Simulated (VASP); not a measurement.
The system is PbAu2.

```xyz
6
Lattice="0.0000 3.9635 3.9635 3.9635 0.0000 3.9635 3.9635 3.9635 0.0000" Properties=species:S:1:pos:R:3 pbc="T T T"
Pb    5.9452    5.9452    5.9452
Pb    3.9635    3.9635    3.9635
Au    2.9726    0.9909    2.9726
Au    2.9726    2.9726    0.9909
Au    0.9909    2.9726    2.9726
Au    0.9909    0.9909    0.9909
```

| Item | Value |
| --- | --- |
| Program | VASP 6.6.1 |
| Task | relaxation of cell and atoms |
| Functional | BLYP |
| Dispersion | D3 |
| Potentials or basis | VASP PAW PBE potentials, release 64 (Pb_d, Au) |
| Cutoff | 600 eV |
| k mesh | 6 × 6 × 6 |
| Occupations | fermi-dirac, width 0.05 eV |
| Spin | no spin polarisation |

At the start: pressure 8.5 GPa; volume 20.75 Å³/atom.

Question: How do energy, volume and symmetry change on relaxing?

Answer: Over 5 steps the energy falls by 57.7 meV/atom and the volume is 23.24 Å³/atom (+12.0 %); space group Fd-3m (No. 227, to 0.05 Å).

The path:
| step | energy change (eV) | largest force (eV/Å) | pressure (GPa) | volume (Å³) |
| --- | --- | --- | --- | --- |
| 1 | 0.0000 | 0.0000 | 8.52 | 124.53 |
| 2 | -0.3077 | 0.0000 | -1.97 | 145.49 |
| 3 | -0.3464 | 0.0000 | 0.04 | 139.33 |
| 4 | -0.3464 | 0.0000 | -0.07 | 139.63 |
| 5 | -0.3464 | 0.0000 | 0.00 | 139.43 |

Final structure:
```
Pb Au
1.0
     0.00000    4.11564    4.11564
     4.11564    0.00000    4.11564
     4.11564    4.11564    0.00000
Pb Au
2 4
Direct
  0.75000 0.75000 0.75000
  0.50000 0.50000 0.50000
  0.12500 0.62500 0.12500
  0.12500 0.12500 0.62500
  0.62500 0.12500 0.12500
  0.12500 0.12500 0.12500
```

Caveat: the PAW data sets were made with another functional, which shifts forces and pressure a little; the volume moved by +12 % from the deposited cell, more than functionals usually miss.

Timing: the BLYP+D3 cell relaxation behind this (6 atoms in its input) took 8.9 min of wall time on one MPI rank of Intel Xeon Platinum 8375C (Ice Lake). Launch command: `mpirun -np 1 vasp_std > vasp.out`. The host was shared, so the time is rough.
